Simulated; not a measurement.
The system is NbIr.

```xyz
2
Lattice="2.8503 0.0000 0.0000 0.0000 2.8503 0.0000 0.0000 0.0000 3.8610" Properties=species:S:1:pos:R:3 pbc="T T T"
Ir    0.0000    0.0000    0.0000
Nb    1.4252    1.4252    1.9305
```

Base run:

```yaml
Program: an electronic-structure code
Functional: LDA
Potentials_or_basis: all-electron LAPW, scalar-relativistic
Cutoff: 251 eV (chosen from the basis error)
Basis_error_allowed: 0.001 eV/atom
k_mesh: 9 × 9 × 7
Occupations: fermi-dirac, width 0.05 eV
Spin: no spin polarisation
```

Its results: pressure -7.2 GPa.

Q: The run is repeated on the same cell with these changes: functional from LDA to PBEsol. What comes out?

A: Pressure -2.4 GPa.

PBEsol binds less tightly than LDA, so the same cell stands under more pressure.

Time and hardware: of two timed runs behind this, the shorter needed 2.5 min of wall time and the longer 2.9 min, on one thread of Intel Xeon at 2.5 GHz (Skylake/Cascade Lake). Shared hosts; development build.
